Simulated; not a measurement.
Input deck for the program, then the block of the output on the nuclei.

The cell is a computed structure from the Materials Project (it need not be an observed phase), atoms as given.

```yaml
crystal:
  lattice:
    - [8.27706003, 0.0, 0.0]
    - [0.0, 4.40433797, 2.4810154021]
    - [0.0, -4.40433797, 2.4810154021]
  atoms:
    - { symbol: Si, position: [0.93732906, 0.33132652, 0.65976343] }
    - { symbol: Si, position: [0.43732906, 0.65976343, 0.33132652] }
    - { symbol: Si, position: [0.56267094, 0.33132652, 0.65976343] }
    - { symbol: Si, position: [0.06267094, 0.65976343, 0.33132652] }
    - { symbol: O, position: [0.0, 0.39658322, 0.39658322] }
    - { symbol: O, position: [0.54331973, 0.96807212, 0.53467447] }
    - { symbol: O, position: [0.25, 0.73876801, 0.42638748] }
    - { symbol: O, position: [0.45668027, 0.53467447, 0.96807212] }
    - { symbol: O, position: [0.75, 0.42638748, 0.73876801] }
    - { symbol: O, position: [0.04331973, 0.53467447, 0.96807212] }
    - { symbol: O, position: [0.5, 0.39658322, 0.39658322] }
    - { symbol: O, position: [0.95668027, 0.96807212, 0.53467447] }
kpoints:
  mp_grid: { grid: [3, 6, 6] }
scf:
  occupations: { method: fermi_dirac, width: 0.02 }
hamiltonian:
  xc: r2scan
  pseudopotentials: { kind: paw }
output:
  forces: true
  stress: true
  populations: true
  efg: { quadrupole_moments_barn: { O: -0.02558 }, contact_densities: true }
```

```sh
dft run input.yaml --threads 1 --pin off --max-ram 2560MiB --backend cpu --events-out ev --progress --plain --runs-dir out
```

Of the output, the block on the nuclei alone is shown; the set-up, the SCF iterations, energies, forces and stress are cut. One atom of each set with nearly equal values is shown.

```
--- PAW observables at the nuclei: V_zz in 10²¹ V/m², potentials from the cell's mean, atoms counted from 1 ---
  atom   1  Si V_zz =    -0.075581   η = 0.0953   by run symmetry: allowed
            electrostatic potential = -1352.434678 V   contact ρ = 12779.660053 e/Å³
  atom   5  O  V_zz =    +9.063553   η = 0.1776   by run symmetry: allowed   C_q = -5.6060 MHz
            electrostatic potential = -617.540454 V   contact ρ = 2148.430282 e/Å³
  atom   6  O  V_zz =    +9.207401   η = 0.1549   by run symmetry: allowed   C_q = -5.6950 MHz
            electrostatic potential = -617.572472 V   contact ρ = 2148.348288 e/Å³
  atom   7  O  V_zz =    +9.256906   η = 0.1313   by run symmetry: allowed   C_q = -5.7256 MHz
            electrostatic potential = -617.536551 V   contact ρ = 2148.278587 e/Å³
```

The run took 45 s of wall time (45 s of CPU time) and 0.83 GiB at its peak, on 1 thread of Arm Neoverse V2 (aarch64; 8 cores open to the job, memory cap 2.5 GiB, no GPU), a shared host with a load of 0.5 a core.
